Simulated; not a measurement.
RbCdF3:

```
Cd Rb F
1.0
     4.42498    0.00000    0.00000
     0.00000    4.42498    0.00000
     0.00000    0.00000    4.42498
Cd Rb F
1 1 3
Direct
  0.50000 0.50000 0.50000
  0.00000 0.00000 0.00000
  0.50000 0.50000 0.00000
  0.50000 0.00000 0.50000
  0.00000 0.50000 0.50000
```

The cell comes from a database or a generator and needn't be the stable form of this composition.

* Program: an electronic-structure code
* Task: single point
* Functional: PBE
* Potentials or basis: built-in PAW
* Cutoff: 420 eV (not typed: the program's choice for these potentials)
* k mesh: 6 × 6 × 6
* Occupations: fermi-dirac, width 0.05 eV
* Spin: no spin polarisation

On this cell: pressure 2.8 GPa; largest force zero by symmetry; band gap on the k mesh 3.22 eV, indirect (least direct gap 4.75 eV).

The same run follows on a disturbed copy (atoms moved at random, drawn with an rms of 0.05 Å):

```
Cd Rb F
1.0
     4.42498    0.00000    0.00000
     0.00000    4.42498    0.00000
     0.00000    0.00000    4.42498
Cd Rb F
1 1 3
Direct
  0.50962 0.50226 0.50760
  0.00212 0.00890 0.99122
  0.50021 0.50538 0.99885
  0.49760 0.99844 0.49690
  0.99510 0.51008 0.49917
```

Problem. What changes?

Solution. The energy moves by +6.0 meV/atom; pressure 3.0 GPa; largest force 0.693 eV/Å; band gap on the k mesh 3.22 eV, indirect (least direct gap 4.74 eV).

Forces in eV/Å, atoms in the order of the input:
```
Cd  -0.567 -0.122 -0.379
Rb   0.025 -0.036  0.071
F   -0.028 -0.036  0.312
F   -0.022  0.238  0.001
F    0.592 -0.043 -0.005
```

Stress tensor (GPa, compression positive):
```
 3.24  0.01 -0.07
 0.01  2.82 -0.01
-0.07 -0.01  2.96
```

A k mesh can miss the band edges.

Timing: of two timed runs behind this (PBE single point; inputs of 5 atoms), the shorter took 1.4 s of wall time and the longer 11 s, on 2 threads of Arm Neoverse V1. Launch command: `dft run input.yaml --threads 2 --pin off --max-ram 5120MiB --backend cpu --events-out ev --progress --plain --runs-dir out`. The hosts were shared, and the program was a development build.
